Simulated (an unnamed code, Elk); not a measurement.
# Bands of MgB₂

```
Mg B
1.0
     3.08500    0.00000    0.00000
    -1.54250    2.67169    0.00000
     0.00000    0.00000    3.52300
Mg B
1 2
Direct
  0.00000 0.00000 0.00000
  0.33333 0.66667 0.50000
  0.66667 0.33333 0.50000
```

Atoms are numbered in the order listed.

The conventional cell has a = 3.085 Å, b = 3.085 Å, c = 3.523 Å, α = 90.00°, β = 90.00°, γ = 120.00°. Mg (atom 1) is surrounded by 12 B at 2.51 Å. B (atom 2) is surrounded by 3 B at 1.78 Å.

The cell is COD entry 1000026, as deposited and not checked against the literature; nothing was relaxed.

All numbers below come from DFT, PBE, all-electron APW+lo, Dirac cores, scalar-relativistic bands (Elk 11.2.3 with local patches).

Sampling and basis: a Γ-centred 12×12×9 k mesh, Fermi–Dirac smearing of 0.0816 eV, R·Kmax = 8 on the mean sphere radius, lmax = 10, no spin polarisation; local orbitals for empty d or f shells were added to the species files; the unnamed code's LAPW agrees with Elk's plain run of this crystal in finding no gap (where the two part, Elk's levels and gaps are left out).

Points in fractions of the reciprocal vectors of this cell: Γ (0, 0, 0), M (0.5, 0, 0), K (0.333, 0.333, 0), A (0, 0, 0.5), L (0.5, 0, 0.5), H (0.333, 0.333, 0.5). The path joins them by straight lines in the order Γ–M–K–Γ–A–L–H–A–L; legs that retrace an earlier one aren't tabulated. Energies are in eV from the Fermi level.

Question: Is there a gap?

Answer: none: bands cross the Fermi level, a metal.

Question: List the levels between -20 and 10 eV at the symmetry points.

Answer: 
Γ: -12.38, -2.89, 0.39 (×2), 1.70, 6.34 (×2), 8.11, 9.96
M: -8.49, -7.79, -2.14, 0.25, 3.11, 3.91, 5.37, 7.15
K: -7.23 (×2), -5.81, 1.83 (×2), 6.22 (×2), 8.86, 9.09
A: -11.10, -7.37, 0.76 (×2), 6.68 (×2), 7.98, 9.87
L: -7.53, -6.88, -3.50, -1.86, -1.25, 5.74, 8.81, 8.97
H: -6.34 (×2), -5.13, -1.96 (×2), 3.62

Wall-clock times with 3 atoms in the input: unnamed code, 33 s on one thread of Arm Neoverse V2. The hosts were shared, and the unnamed code was a development build.
